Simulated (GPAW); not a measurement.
# LaTe (Fm-3m) in GPAW: convergence with plane-wave cutoff (eV)

Aim: find how far plane-wave cutoff (eV) must go before the results for LaTe settle, at PBE. This setting moves, with any that are tied to it; all else stays.

All numbers are computed with GPAW 26.7.0; they aren't measurements. Logs are shortened: lines on timing, memory, paths and dates and some standing lists are left out, and cuts for length are marked. The log counts tension as positive stress, the text compression.

### 1 The crystal as given

Symmetry: Fm-3m, No. 225, cubic system. The conventional cell has a = 6.436 Å, b = 6.436 Å, c = 6.436 Å, α = 90.00°, β = 90.00°, γ = 90.00°. Around La (site symmetry m-3m) lie 6 Te at 3.22 Å. Around Te (site symmetry m-3m) lie 6 La at 3.22 Å.

### 2 With plane-wave cutoff (eV) 300

Input file run.py:

```python
from ase import Atoms
from ase.dft.bandgap import bandgap
from ase.io import write
from ase.units import GPa
from gpaw import GPAW, PW

atoms = Atoms(['La', 'Te'],
              cell=[[0.0, 3.218, 3.218],
                    [3.218, 0.0, 3.218],
                    [3.218, 3.218, 0.0]],
              scaled_positions=[[0.0, 0.0, 0.0],
                                [0.5, 0.5, 0.5]],
              pbc=True)

calc = GPAW(mode=PW(300),
            xc='PBE',
            kpts={'size': (7, 7, 7), 'gamma': True},
            occupations={'name': 'fermi-dirac', 'width': 0.05},
            nbands=21,
            convergence={'density': 1e-05, 'energy': 1e-05},
            maxiter=100,
            txt='gpaw.txt')
atoms.calc = calc
energy = atoms.get_potential_energy()
forces = atoms.get_forces()
stress = atoms.get_stress()
calc.write('gs.gpw')
write('result.traj', atoms)
print(f'Energy: {energy:.6f} eV')
print('Forces (eV/A):')
print(forces.round(4))
print('Stress (GPa):', (stress / GPa).round(3))
print('Fermi level:', round(calc.get_fermi_level(), 4), 'eV')
print(f'Gap: {bandgap(calc)[0]:.4f} eV, direct: {bandgap(calc, direct=True)[0]:.4f} eV')
```

Potentials or basis: GPAW PAW data sets (gpaw-data 1.2.1), pw.

Run with:

```sh
OMP_NUM_THREADS=1 python run.py
```

Wall time 9.3 s (1 thread of Arm Neoverse V1, shared host); peak memory 0.15 GiB.

What came out:

| Property | Result |
| --- | --- |
| Free energy | -11.0528 eV |
| Pressure | 1.0 GPa |
| Band gap on the k mesh | none (metal or under the smearing width) |

### 3 With plane-wave cutoff (eV) 350

Edit run.py of step 2 so:

```diff
@@ -14,3 +14,3 @@
 
-calc = GPAW(mode=PW(300),
+calc = GPAW(mode=PW(350),
             xc='PBE',
```

Potentials or basis: GPAW PAW data sets (gpaw-data 1.2.1), pw.

Run with:

```sh
OMP_NUM_THREADS=1 python run.py
```

Wall time 11 s (1 thread of Arm Neoverse V1, shared host); peak memory 0.15 GiB.

Results:

| Property | Result |
| --- | --- |
| Free energy | -11.0778 eV |
| Pressure | 1.1 GPa |
| Band gap on the k mesh | none (metal or under the smearing width) |

### 4 With plane-wave cutoff (eV) 400

Edit run.py of step 3 so:

```diff
@@ -14,3 +14,3 @@
 
-calc = GPAW(mode=PW(350),
+calc = GPAW(mode=PW(400),
             xc='PBE',
```

Run with:

```sh
OMP_NUM_THREADS=1 python run.py
```

It took 16 s on 1 thread of Arm Neoverse V1, shared host; peak memory 0.16 GiB.

What came out:

- Free energy: -11.0921 eV
- Pressure: 1.2 GPa
- Band gap on the k mesh: none (metal or under the smearing width)

### 5 With plane-wave cutoff (eV) 500

Edit run.py of step 4 so:

```diff
@@ -14,3 +14,3 @@
 
-calc = GPAW(mode=PW(400),
+calc = GPAW(mode=PW(500),
             xc='PBE',
```

Run with:

```sh
OMP_NUM_THREADS=1 python run.py
```

Run time: 18 s. Hardware: 1 thread of Arm Neoverse V1, shared host; peak memory 0.17 GiB.

What came out:

| Quantity | Value |
| --- | --- |
| Free energy | -11.1068 eV |
| Pressure | 1.3 GPa |
| Band gap on the k mesh | none (metal or under the smearing width) |

### 6 With plane-wave cutoff (eV) 600

Edit run.py of step 5 so:

```diff
@@ -14,3 +14,3 @@
 
-calc = GPAW(mode=PW(500),
+calc = GPAW(mode=PW(600),
             xc='PBE',
```

Potentials or basis: GPAW PAW data sets (gpaw-data 1.2.1), pw.

Run with:

```sh
OMP_NUM_THREADS=1 python run.py
```

Run time: 25 s. Hardware: 1 thread of Arm Neoverse V1, shared host; peak memory 0.19 GiB.

The run converged. Its results:

```
Free energy            : -11.1094 eV
Pressure               : 1.3 GPa
Band gap on the k mesh : none (metal or under the smearing width)
```

### 7 With plane-wave cutoff (eV) 700

Edit run.py of step 6 so:

```diff
@@ -14,3 +14,3 @@
 
-calc = GPAW(mode=PW(600),
+calc = GPAW(mode=PW(700),
             xc='PBE',
```

Run with:

```sh
OMP_NUM_THREADS=1 python run.py
```

It took 26 s on 1 thread of Arm Neoverse V1, shared host; peak memory 0.2 GiB.

It converged, with:

```
Free energy            : -11.1102 eV
Pressure               : 1.3 GPa
Band gap on the k mesh : none (metal or under the smearing width)
```

### 8 With plane-wave cutoff (eV) 800

Edit run.py of step 7 so:

```diff
@@ -14,3 +14,3 @@
 
-calc = GPAW(mode=PW(700),
+calc = GPAW(mode=PW(800),
             xc='PBE',
```

Run with:

```sh
OMP_NUM_THREADS=1 python run.py
```

Wall time 31 s (1 thread of Arm Neoverse V1, shared host); peak memory 0.22 GiB.

Results (log left out):

```
Free energy            : -11.1107 eV
Pressure               : 1.3 GPa
Band gap on the k mesh : none (metal or under the smearing width)
```

### 9 With plane-wave cutoff (eV) 1000

Edit run.py of step 8 so:

```diff
@@ -14,3 +14,3 @@
 
-calc = GPAW(mode=PW(800),
+calc = GPAW(mode=PW(1000),
             xc='PBE',
```

Potentials or basis: GPAW PAW data sets (gpaw-data 1.2.1), pw.

Run with:

```sh
OMP_NUM_THREADS=1 python run.py
```

Run time: 49 s. Hardware: 1 thread of Arm Neoverse V1, shared host; peak memory 0.26 GiB.

The run converged. Its results:

```yaml
Free_energy: -11.1108 eV
Pressure: 1.3 GPa
Band_gap_on_the_k_mesh: none (metal or under the smearing width)
```

### 10 With plane-wave cutoff (eV) 1200

Edit run.py of step 9 so:

```diff
@@ -14,3 +14,3 @@
 
-calc = GPAW(mode=PW(1000),
+calc = GPAW(mode=PW(1200),
             xc='PBE',
```

Potentials or basis: GPAW PAW data sets (gpaw-data 1.2.1), pw.

Run with:

```sh
OMP_NUM_THREADS=1 python run.py
```

gpaw.txt:

```text
__  _  _
 | _ |_)|_||  |
 |__||  | ||/\| - 26.7.0

Input parameters:
  mode=PW(ecut=1200.0),
  convergence={'density': 1e-05, 'energy': 1e-05},
  kpts=MonkhorstPack(size=(7, 7, 7), gamma=True),
  maxiter=100,
  nbands=21,
  occupations=Occupations(name='fermi-dirac', width=0.05),
  xc=XC(name='PBE')

Diagonalizing LCAO Hamiltonian
Converting LCAO to pw mode

                 Te

       La

Atoms  # Å, Bohr magnetons
|   | symbol |        x |        y |        z |    initial magnetic moments |
|---|--------|----------|----------|----------|-----------------------------|
| 0 |     La | 0.000000 | 0.000000 | 0.000000 | ( 0.0000,  0.0000,  0.0000) |
| 1 |     Te | 3.218000 | 3.218000 | 3.218000 | ( 0.0000,  0.0000,  0.0000) |

Unit cell  # Å
| periodic |        x |        y |        z |  lengths |    angles |
|----------|----------|----------|----------|----------|-----------|
|      yes | 0.000000 | 3.218000 | 3.218000 | 4.550939 | 60.000000 |
|      yes | 3.218000 | 0.000000 | 3.218000 | 4.550939 | 60.000000 |
|      yes | 3.218000 | 3.218000 | 0.000000 | 4.550939 | 60.000000 |

Number of symmetries: 48
Symmetry operations  # r_c * U_cc + t_c -> r_c
|    | kind |            matrix            |
|----|------|------------------------------|
|  0 |  σ   |  1, 0, 0,  1, 0,-1,  1,-1, 0 |
|  1 |  C2  |  1, 0, 0,  1,-1, 0,  1, 0,-1 |
|  2 |  E   |  1, 0, 0,  0, 1, 0,  0, 0, 1 |
|  3 |  σ   |  1, 0, 0,  0, 0, 1,  0, 1, 0 |
|  4 |  C4  |  1, 0,-1,  1, 0, 0,  1,-1, 0 |
|  5 |  S6  |  1, 0,-1,  1,-1, 0,  1, 0, 0 |
|  6 |  σ   |  1, 0,-1,  0, 1,-1,  0, 0,-1 |
|  7 |  C3  |  1, 0,-1,  0, 0,-1,  0, 1,-1 |
|  8 |  S6  |  1,-1, 0,  1, 0, 0,  1, 0,-1 |
|  9 |  C4  |  1,-1, 0,  1, 0,-1,  1, 0, 0 |
| 10 |  C3  |  1,-1, 0,  0,-1, 1,  0,-1, 0 |
| 11 |  σ   |  1,-1, 0,  0,-1, 0,  0,-1, 1 |
| 12 |  σ   |  0, 1, 0,  1, 0, 0,  0, 0, 1 |
| 13 |  C4  |  0, 1, 0,  0, 1,-1, -1, 1, 0 |
| 14 |  C3  |  0, 1, 0,  0, 0, 1,  1, 0, 0 |
| 15 |  S6  |  0, 1, 0, -1, 1, 0,  0, 1,-1 |
| 16 |  C2  |  0, 1,-1,  1, 0,-1,  0, 0,-1 |
| 17 |  σ   |  0, 1,-1,  0, 1, 0, -1, 1, 0 |
| 18 |  S4  |  0, 1,-1,  0, 0,-1,  1, 0,-1 |
| 19 |  C4  |  0, 1,-1, -1, 1, 0,  0, 1, 0 |
| 20 |  C3  |  0, 0, 1,  1, 0, 0,  0, 1, 0 |
| 21 |  σ   |  0, 0, 1,  0, 1, 0,  1, 0, 0 |
| 22 |  S6  |  0, 0, 1,  0,-1, 1, -1, 0, 1 |
| 23 |  C4  |  0, 0, 1, -1, 0, 1,  0,-1, 1 |
| 24 |  S4  |  0, 0,-1,  1, 0,-1,  0, 1,-1 |
| 25 |  C3  |  0, 0,-1,  0, 1,-1,  1, 0,-1 |
| 26 |  C2  |  0, 0,-1,  0,-1, 0, -1, 0, 0 |
| 27 |  S6  |  0, 0,-1, -1, 0, 0,  0,-1, 0 |
| 28 |  S4  |  0,-1, 1,  1,-1, 0,  0,-1, 0 |
| 29 |  C4  |  0,-1, 1,  0, 0, 1, -1, 0, 1 |
| 30 |  C2  |  0,-1, 1,  0,-1, 0,  1,-1, 0 |
| 31 |  σ   |  0,-1, 1, -1, 0, 1,  0, 0, 1 |
| 32 |  C3  |  0,-1, 0,  1,-1, 0,  0,-1, 1 |
| 33 |  S6  |  0,-1, 0,  0, 0,-1, -1, 0, 0 |
| 34 |  S4  |  0,-1, 0,  0,-1, 1,  1,-1, 0 |
| 35 |  C2  |  0,-1, 0, -1, 0, 0,  0, 0,-1 |
| 36 |  C2  | -1, 1, 0,  0, 1, 0,  0, 1,-1 |
| 37 |  S6  | -1, 1, 0,  0, 1,-1,  0, 1, 0 |
| 38 |  S4  | -1, 1, 0, -1, 0, 1, -1, 0, 0 |
| 39 |  C3  | -1, 1, 0, -1, 0, 0, -1, 0, 1 |
| 40 |  S6  | -1, 0, 1,  0, 0, 1,  0,-1, 1 |
| 41 |  C2  | -1, 0, 1,  0,-1, 1,  0, 0, 1 |
| 42 |  C3  | -1, 0, 1, -1, 1, 0, -1, 0, 0 |
| 43 |  S4  | -1, 0, 1, -1, 0, 0, -1, 1, 0 |
| 44 |  C2  | -1, 0, 0,  0, 0,-1,  0,-1, 0 |
| 45 |  i   | -1, 0, 0,  0,-1, 0,  0, 0,-1 |
| 46 |  σ   | -1, 0, 0, -1, 1, 0, -1, 0, 1 |
| 47 |  C2  | -1, 0, 0, -1, 0, 1, -1, 1, 0 |

BZ-sampling:
  Number of BZ points: 343
  Number of IBZ points: 20

  Monkhorst-Pack size: [7, 7, 7]
  Monkhorst-Pack shift: [0, 0, 0]

K-points  # in reciprocal-cell coordinates
|     |                                coordinates |     weight |
|-----|--------------------------------------------|------------|
|   0 | (  0.00000000,   0.00000000,   0.00000000) | 0.00291545 |
|   1 | (  0.14285714,   0.14285714,   0.00000000) | 0.01749271 |
|   2 | (  0.14285714,   0.14285714,   0.14285714) | 0.02332362 |
|   3 | (  0.28571429,   0.14285714,   0.14285714) | 0.03498542 |
|   4 | (  0.28571429,   0.28571429,   0.00000000) | 0.01749271 |
|   5 | (  0.28571429,   0.28571429,   0.14285714) | 0.06997085 |
|   6 | (  0.28571429,   0.28571429,   0.28571429) | 0.02332362 |
|   7 | (  0.42857143,  -0.28571429,  -0.28571429) | 0.03498542 |
|   8 | (  0.42857143,   0.28571429,  -0.42857143) | 0.13994169 |
|   9 | (  0.42857143,   0.28571429,  -0.28571429) | 0.06997085 |
| ... |                                            |            |
|  19 | (  0.42857143,   0.42857143,   0.42857143) | 0.02332362 |

Plane wave coefficients: 6318
Cutoff: 1200.0 eV

Spin-components: 1 (collinear spins)
Bands:           21
Projectors:      13
Spin-degeneracy: 2
Datatype:        complex128

Parallelization:
  kpt:    1
  domain: 1
  band:   1

Density:
  Valence electrons: 17.0
  Components: 1
  Grid points: [40 40 40]
  Charge: 0.0  # |e|

Potential:
  Grid points: [40 40 40]

species:
  La:
    name:    Lanthanum
    Z:       57.0
    valence: 11
    core:    46
    charge:  0.0  # [|e|]
    compensation charges:
      type: gauss
      rc: 0.35  # [Å]
      lmax: 2
    cutoffs:
      filter: 1.17  # [Å]
      core: 2.19  # [Å]
    projectors
    | kind |    occ | energy [eV] | rcut [Å] |
    |------|--------|-------------|----------|
    |   5s |  2.000 |     -38.923 |    1.164 |
    |   6s |  2.000 |      -3.679 |    1.164 |
    |   5p |  6.000 |     -22.400 |    1.164 |
    |   6p |  0.000 |      -1.352 |    1.164 |
    |   5d |  1.000 |      -3.090 |    1.164 |
    |   4f |  0.000 |      -4.340 |    1.164 |
    |    d |        |      24.122 |    1.164 |
    |    f |        |      22.872 |    1.164 |

    Using partial waves for La as LCAO basis

  Te:
    name:    Tellurium
    Z:       52.0
    valence: 6
    core:    46
    charge:  0.0  # [|e|]
    compensation charges:
      type: gauss
      rc: 0.36  # [Å]
      lmax: 2
    cutoffs:
      filter: 2.09  # [Å]
      core: 3.17  # [Å]
    projectors
    | kind |    occ | energy [eV] | rcut [Å] |
    |------|--------|-------------|----------|
    |   5s |  2.000 |     -15.089 |    1.180 |
    |   5p |  4.000 |      -5.955 |    1.196 |
    |    s |        |      12.123 |    1.180 |
    |    p |        |      21.256 |    1.196 |
    |    d |        |       0.000 |    1.238 |

    Using partial waves for Te as LCAO basis

Reference energy: -415903.806155  # eV

eigensolver:
  PPCG
  Converge bands: occupied
  niter=2

density mixing:
  MSR1-Mixer
  Pratt-step length: 0.05
  Maximum mixing coefficient: 0.75
  Old densities: 10
  SVD Regularization: 0.005
  Good broyden scale: 1.0
  Trust region scale: 1.0
  Backstep threshold: 4.0
  History deletion threshold: 6.0
  Fourier metric: weight=20.0, sigma=0.015

occupation numbers:
  Fermi-Dirac:
    width: 0.0500  # eV

poisson solver:
  ecut: 9600.0  # eV

xc functional:
  name: PBE with 2 nearest neighbor stencil

convergence criteria:
- Maximum integral of absolute [dens]ity change: 1e-05 electrons / valence electron
- Maximum [total energy] change in last 3 cyles: 1e-05 eV / valence electron
- Maximum integral of absolute [eigenst]ate change: 4e-08 eV^2 / valence electron
maximum number of iterations: 100

SCF iterations
|iter     | |      energy | eigst |  dens |
|---------|-|-------------|-------|-------|
|iter:   1| |  -11.091528 | -0.24 |       |
|iter:   2| |  -11.093589 | -2.55 | -1.39 |
|iter:   3| |  -11.106154 | -2.15 | -1.41 |
|iter:   4| |  -11.105304 | -2.87 | -1.89 |
|iter:   5| |  -11.104103 | -3.50 | -2.15 |
|iter:   6| |  -11.104138 | -5.10 | -2.90 |
|iter:   7| |  -11.104135c| -6.53 | -3.81 |
|iter:   8| |  -11.104135c| -7.45c| -4.44 |
|iter:   9| |  -11.104135c| -8.24c| -5.05c|

Converged in 9 steps
Energy contributions relative to reference atoms: (reference = -415903.806155)

Energy contributions:
  Kinetic:          25.936817
  Coulomb:         -22.807015
  Zero:             -0.388418
  External:          0.000000
  Xc:              -13.838740
  Entropy:          -0.013559
  Spinorbit:         0.000000
  ----------------------------
  Free energy:     -11.110914
  Extrapolated:    -11.104135

dipole moment: (-41.059444, -41.059444, -41.059444)  # |e|*Ang

Fermi level: 9.349
Eigenvalues  # (at kpt = [0.000, 0.000, 0.000])
| band index |      eig [eV] | occ [0-2] |
|------------|---------------|-----------|
|          0 |       -24.191 |     2.000 |
|        ... |               |           |
|          3 |        -7.852 |     2.000 |
|          4 |        -3.030 |     2.000 |
|          5 |         6.962 |     2.000 |
|          6 |         6.962 |     2.000 |
|          7 |         6.962 |     2.000 |
|          8 |         9.266 |     1.680 |
[... 8 lines left out ...]
|         17 |        10.874 |     0.000 |
|         18 |        11.262 |     0.000 |
|        ... |               |           |
|         20 |        11.262 |     0.000 |

No gap
No difference between direct/indirect transitions

Forces  # eV/Ang
|        x |        y |        z |
|----------|----------|----------|
|  0.00000 | -0.00000 | -0.00000 |  # La   0
| -0.00000 |  0.00000 |  0.00000 |  # Te   1

Stress tensor  # eV/Ang^3
|         x |         y |         z |
|-----------|-----------|-----------|
| -0.008268 | -0.000000 | -0.000000 |
| -0.000000 | -0.008268 | -0.000000 |
| -0.000000 | -0.000000 | -0.008268 |

# Writing to gs.gpw (mode='')
```

Run time: 75 s. Hardware: 1 thread of Arm Neoverse V1, shared host; peak memory 0.32 GiB.

Results:

```
Free energy            : -11.1109 eV
Pressure               : 1.3 GPa
Band gap on the k mesh : none (metal or under the smearing width)
```

### 11 The series at a glance

```csv
plane-wave cutoff (eV),"energy less the tightest run, at zero smearing (meV/atom)",pressure (GPa),SCF cycles,CPU time (s),peak memory (GiB)
300,29.02,0.99,10,9.3,0.15
350,16.53,1.14,10,11,0.15
400,9.40,1.17,10,16,0.16
500,2.05,1.27,9,18,0.17
600,0.75,1.32,9,25,0.19
700,0.35,1.32,9,26,0.2
800,0.09,1.32,9,31,0.22
1000,0.06,1.32,9,49,0.26
1200,0.00,1.32,9,75,0.32
```

Against the tightest run, the energy stays within 1 meV/atom from 600 on; the pressure stays within 0.1 GPa from 500 on. The tightest run that finished is the yardstick and may itself not be fully converged.

Caveats: one-centre terms of the f shell are cut off.
